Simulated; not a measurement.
Cell and atoms are relaxed with the symmetry kept. Start:

```cif
data_structure
_symmetry_space_group_name_H-M 'P 1'
_symmetry_Int_Tables_number 1
_cell_length_a 4.8427
_cell_length_b 4.8427
_cell_length_c 4.8427
_cell_angle_alpha 60.000
_cell_angle_beta 60.000
_cell_angle_gamma 60.000
_cell_volume 80.31
loop_
_atom_site_label
_atom_site_type_symbol
_atom_site_fract_x
_atom_site_fract_y
_atom_site_fract_z
_atom_site_occupancy
Na1 Na 0.25000 0.25000 0.25000 1
Na2 Na 0.75000 0.75000 0.75000 1
Se1 Se 0.00000 0.00000 0.00000 1
```

Computed with DFT PBE+D3(BJ), scalar-relativistic, plane waves, PAW.

Cutoff 420 eV; k points 8×8×8 on the computed 3-atom cell (Γ-centred); Gaussian smearing, width 0.02 eV; no spin polarisation.

Question: What does it relax to?

Answer: The volume falls by 1.62 Å³/atom to 25.15 Å³/atom, and the energy falls by 7.9 meV/atom. Final structure:
```cif
data_structure
_symmetry_space_group_name_H-M 'Fm-3m'
_symmetry_Int_Tables_number 225
_cell_length_a 6.7078
_cell_length_b 6.7078
_cell_length_c 6.7078
_cell_angle_alpha 90.000
_cell_angle_beta 90.000
_cell_angle_gamma 90.000
_cell_volume 301.82
loop_
_atom_site_label
_atom_site_type_symbol
_atom_site_symmetry_multiplicity
_atom_site_Wyckoff_symbol
_atom_site_fract_x
_atom_site_fract_y
_atom_site_fract_z
_atom_site_occupancy
Na1 Na 8 c 0.25000 0.75000 0.75000 1
Se1 Se 4 a 0.00000 0.00000 0.00000 1
```

Cost: 1 run of about 0.27 core-minutes, on Arm Neoverse V1 (shared hosts).